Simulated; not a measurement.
VSe2:

```
Se V
1.0
     3.35500    0.00000    0.00000
    -1.67750    2.90552    0.00000
     0.00000    0.00000    6.13400
Se V
2 1
Cartesian
  1.6775 0.9685 4.6005
  0.0000 1.9370 1.5335
  0.0000 0.0000 0.0000
```

Program: an electronic-structure code. Alike in all runs: task single point; level PBE; potentials or basis built-in PAW; spin collinear, ferromagnetic start; cell as given; k mesh 8 × 8 × 4; cutoff (eV) 420; smearing fermi-dirac 0.05 eV.

Q: Order these runs on this cell by their pressure, lowest first.
A. fixed moment (μB) 2.5
B. fixed moment (μB) 3.0
C. fixed moment (μB) 0.5
D. fixed moment (μB) 2.0
E. fixed moment (μB) 4.0

A: C (2.6 GPa), D (6.4 GPa), A (7.9 GPa), B (9.8 GPa), E (14.4 GPa).

Caveats: this functional lacks dispersion, which binds the layers, so the pressure and a relaxed spacing across them are unreliable; the total moment is fixed, so each spin has its own Fermi level; the thresholds are loose for stress.

Time and hardware: 5 timed runs behind this (PBE single point; inputs of 3 atoms) took 5 to 7 s of wall time each (median 5.1 s), on 2 threads of Arm Neoverse V1. The hosts were shared, and the program was a development build.
